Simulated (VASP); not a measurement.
**Rb2S under changes of volume**

One of the cells (39.986 Å³/atom); the others are scaled copies at fixed shape and fractional positions:

```
CELL_PARAMETERS angstrom
0.00000 3.91441 3.91441
3.91441 0.00000 3.91441
3.91441 3.91441 0.00000
ATOMIC_POSITIONS crystal
Rb 0.25000 0.25000 0.25000
Rb 0.75000 0.75000 0.75000
S 0.00000 0.00000 0.00000
```

The cell comes from a database or a generator and needn't be the stable form of this composition.

```yaml
Program: VASP 6.6.1
Functional: PBE
Potentials_or_basis: VASP PAW PBE potentials, release 64 (Rb_sv, S)
Cutoff: 520 eV
k_mesh: 6 × 6 × 6
Occupations: fermi-dirac, width 0.05 eV
Spin: no spin polarisation
```

```tsv
volume (Å³/atom)	energy over the lowest point (meV/atom)	pressure (GPa)	gap on the mesh (eV)
36.850	?	?	?
37.634	8.58	1.2	2.10
38.418	3.89	0.7	2.05
39.986	0.00	0.1	1.97
40.770	0.44	-0.2	1.92
41.554	2.25	-0.5	1.88
```

Problem. What does the run at 36.850 Å³/atom give?

Solution. Energy over the lowest point 15.38 meV/atom; pressure 1.6 GPa; gap on the mesh 2.14 eV.

Worked out: A Birch-Murnaghan fit of order 3 (a polynomial in V^(-2/3)) to the other rows has its minimum at 40.14 Å³/atom with B0 = V·E''(V) = 15.7 GPa and B' = 4.5. It gives 15.38 meV/atom at 36.850 Å³/atom, against the run's 15.38, and -dE/dV = 1.6 GPa, against 1.6. A straight line through the other rows of the gap, of slope -2.2 eV per unit of ln V, extrapolates to 2.15 eV, against the run's 2.14.

Energies are extrapolated to zero smearing.

A mesh can miss the band edges. Spin-orbit coupling on Rb is left out.

Time and hardware: 6 timed runs behind this (PBE equation of state; inputs of 3 atoms) needed 39 to 62 s of wall time each (median 48 s), on one MPI rank of Intel Xeon Platinum 8488C (Sapphire Rapids). Launch command: `mpirun -np 1 vasp_std > vasp.out`. The hosts were shared with other jobs, which can slow a run.
